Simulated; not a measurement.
**Li4B2O5 — ¹¹B nuclear quadrupole resonance**

Cell: a Materials Project structure (computed, not necessarily an observed phase), atoms as given.

Space group C2/c (No. 15); a = 9.6597, b = 7.1785, c = 6.0571 Å, β = 108.83°.

| site | Wyckoff | site symmetry | x | y | z |
| --- | --- | --- | --- | --- | --- |
| Li1 | 8f | 1 | 0.3686 | 0.6968 | 0.2352 |
| Li2 | 8f | 1 | 0.3661 | 0.0241 | 0.0327 |
| B | 8f | 1 | 0.4040 | 0.3487 | 0.3412 |
| O13 | 8f | 1 | 0.2363 | 0.9115 | 0.2151 |
| O15 | 8f | 1 | 0.4639 | 0.2007 | 0.4810 |
| O16 | 4e | 2 | 0.5000 | 0.4546 | 0.2500 |

One atom of each set is listed; the run and its k-mesh use a cell of 22 atoms with edges of 6.02, 6.02, 6.06 Å.

Level of theory: DFT, r2SCAN, plane waves and PAW, scalar-relativistic, 500 eV cutoff, Γ-centred 4×4×4 k-points, Fermi–Dirac smearing 0.02 eV.

¹¹B: I = 3/2, Q = 40.59 mb (year-2017 value). Static lattice, zero field.

(1) At which frequencies do the ¹¹B NQR lines lie?

(2) And for B-10 (I = 3, Q = 84.59 mb) on B?

Answers

(1) For I = 3/2 there is one line, ν = (|C_Q|/2)(1 + η²/3)^½.

| site | atoms | V_zz (10²¹ V/m²) | C_Q (MHz) | η | line frequencies (MHz) |
| --- | --- | --- | --- | --- | --- |
| B | 4 | 2.68 | 2.63 | 0.54 | 1.38 |

(2) C_Q scales with Q to 5.49 MHz, with lines at 0.00437, 0.0844, 0.118, 0.548, 0.584, 0.666, 0.668, 1.13, 1.25, 1.27, 1.27, 1.39, 1.39 MHz.

At B V_zz stands upright on the plane through its three neighbours (within 3°).

At this cell the principal stresses reach 5 GPa in size with r2SCAN, which can matter for small gradients. The largest force is 0.3 eV/Å, so the atoms aren't at the calculated equilibrium and relaxing them would move these values.

The run behind this (22 atoms in its input) took 32 s on one thread of Intel Xeon 6975P-C (Granite Rapids). Launch command: `dft run input.yaml --threads 1 --pin off --max-ram 2560MiB --backend cpu --events-out ev --progress --plain --runs-dir out`. The host was shared with other jobs. The program was a development build.
